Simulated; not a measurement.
## TiO2 with Al replacing Ti — gradients around a point defect

Defect: Al replacing Ti, cell charge -1, 36 atoms; a supercell of TiO2 (rutile type, P4_2/mnm) built from a structure deposited in the COD, with the ions relaxed around the defect (PBE).

```cif
data_Ti11AlO24
_symmetry_space_group_name_H-M 'Pmmm'
_symmetry_Int_Tables_number 47
_cell_length_a 6.4969
_cell_length_b 6.4969
_cell_length_c 8.8770
_cell_angle_alpha 90.000
_cell_angle_beta 90.000
_cell_angle_gamma 90.000
loop_
_atom_site_label
_atom_site_type_symbol
_atom_site_symmetry_multiplicity
_atom_site_Wyckoff_symbol
_atom_site_fract_x
_atom_site_fract_y
_atom_site_fract_z
Al Al 1 a 0.0000 0.0000 0.0000
Ti2 Ti 2 q 0.0000 0.0000 0.3279
Ti4 Ti 1 f 0.5000 0.5000 0.0000
Ti5 Ti 2 t 0.5000 0.5000 0.3333
Ti7 Ti 2 s 0.5000 0.0000 0.1631
Ti8 Ti 1 d 0.5000 0.0000 0.5000
Ti10 Ti 2 r 0.0000 0.5000 0.1660
Ti11 Ti 1 g 0.0000 0.5000 0.5000
O13 O 2 i 0.3025 0.0000 0.0000
O14 O 4 w 0.3051 0.0000 0.3335
O16 O 2 k 0.8030 0.5000 0.0000
O17 O 4 x 0.8035 0.5000 0.3331
O19 O 4 v 0.5000 0.3050 0.1669
O20 O 2 p 0.5000 0.3049 0.5000
O22 O 4 u 0.0000 0.8051 0.1634
O23 O 2 n 0.0000 0.8031 0.5000
```

One atom of each set is listed.

Method: Kohn–Sham DFT, PBE, plane waves and PAW (field gradients read without the response of the frozen cores, which leaves them typically 4 to 6 % off), scalar-relativistic, 420 eV cutoff, Γ-centred 4×4×3 k-points, Fermi–Dirac smearing 0.01 eV, cell charge -1.

V_zz is the principal component of the electric field gradient with the largest magnitude, η = (V_xx − V_yy)/V_zz and C_Q = eQV_zz/h.

Moments used: Q(27Al) = 146.6 mb; Q(17O) = -25.58 mb; Q(47Ti) = 302.0 mb.

Problem. List the sites by distance from the defect with their parameters.

Solution. The run is not spin-polarised.

```tsv
site	atoms alike	distance (Å)	V_zz (10²¹ V/m²)	η	C_Q (MHz)
Al	1	0.00	1.05	0.55	3.70
O22	4	1.93	-2.89	0.70	1.79
O13	2	1.97	3.16	0.77	-1.95
Ti2	2	2.91	-2.70	0.15	-19.7
O16	2	3.49	-2.84	0.89	1.75
Ti7	2	3.56	-2.37	0.59	-17.3
O14	4	3.56	2.37	0.98	-1.47
Ti10	2	3.57	1.38	0.95	10.0
O19	4	4.08	-2.64	0.97	1.63
O17	4	4.57	-2.90	0.87	1.79
Ti4	1	4.59	-1.98	0.18	-14.5
O23	2	4.62	-2.64	0.82	1.63
Ti8	1	5.50	-2.71	0.43	-19.8
O20	2	5.85	-2.60	0.97	1.61
```

The nearest sites are listed, then the nearest (where missing) and the farthest of each element: 14 of 16 sites, with |V_zz| up to 2.09 on the others.

In the pure host the sites of O and Ti aren't cubic and carry a gradient already, which isn't given here, so their values aren't the defect's effect alone.

The impurity has 6 O at 1.93–1.97 Å.

The defect repeats with the cell of 36 atoms, so it feels its images. O16, Ti7, Ti10, O19, O17, Ti4 and O23 and others lie about as near to a second image as to the first, so V_zz and η there (zeros too) aren't those beside a lone defect. The relaxation keeps the site symmetry mmm of the start, so the impurity can't leave its site; a start off the site could end lower. A uniform background compensates the cell's charge. Where η is near 1 the sign of V_zz means little.

Run time: the run behind this (36 atoms in its input) took 55 s of wall time on 4 threads of AMD EPYC 9R14 (Zen 4), with a peak memory of 2.2 GiB. The command was `dft run input.yaml --threads 4 --pin off --max-ram 8192MiB --backend cpu --events-out ev --progress --plain --runs-dir out`. The machine was shared with other jobs. The program was a development build.
